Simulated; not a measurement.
The system is Gd2CCl2.

```
Gd Cl C
1.0
     3.76330    0.00000    0.00000
    -1.88165    3.25911    0.00000
     0.00000    0.00000    9.45930
Gd Cl C
2 2 1
Direct
  0.66667 0.33333 0.64525
  0.33333 0.66667 0.35475
  0.66667 0.33333 0.16570
  0.33333 0.66667 0.83430
  0.00000 0.00000 0.50000
```

Alike in all runs: program unnamed; functional PBEsol; potentials or basis built-in PAW; cutoff 420 eV (not typed: the program's choice for these potentials); k mesh 8 × 8 × 3; occupations fermi-dirac, width 0.05 eV.

The same cell was started in several ways:

```csv
start,free energy over the lowest (meV/atom),net moment (μB),site or absolute moments (μB),gap
"collinear spin, ferromagnetic start of up to 7 μB",0.0,14.00,Gd +6.88; Cl -0.01; C -0.10,0.44 eV
"collinear spin, ferromagnetic start of up to 8.5 μB",0.0,14.00,Gd +6.88; Cl -0.01; C -0.10,0.44 eV
no spin polarisation,3060.0,-,-,none (metal or under the smearing width)
"collinear spin, ferrimagnetic start of up to 7 μB",2.6,0.00,"Gd +6.87, -6.87; Cl +0.00, -0.00; C +0.00",0.78 eV
"collinear spin, antiferromagnetic start of up to 7 μB",2.6,0.00,"Gd +6.87, -6.87; Cl +0.00, -0.00; C +0.00",0.78 eV
"collinear spin, random start of up to 7.8 μB",2.6,0.00,"Gd -6.87, +6.87; Cl -0.00, +0.00; C +0.00",0.78 eV
```

The spin-polarised runs without a constraint all converged, yet they end up to 3 meV/atom apart: a converged run can sit in a state that isn't the lowest. Allowing spin polarisation gains 3060 meV/atom. A still lower state may exist.

Caveats: without U or exact exchange the f levels are misplaced, which can close gaps and shift moments and volumes; odd divisions of the mesh miss points on the zone boundary, where band edges often lie, so the gap on the mesh can be too wide (some runs); spin-orbit coupling is left out, which moves the levels of the heavy elements (some runs); the magnetic or orbital state may not be the lowest (some runs).

Time and hardware: 6 timed runs behind this (PBEsol single point; inputs of 5 atoms) took 4.4 to 23 s of wall time each (median 18 s), on 2 threads of Intel Xeon Platinum 8488C (Sapphire Rapids). Launch command: `dft run input.yaml --threads 2 --pin off --max-ram 5632MiB --backend cpu --events-out ev --progress --plain --runs-dir out`. The hosts were shared, and the program was a development build.
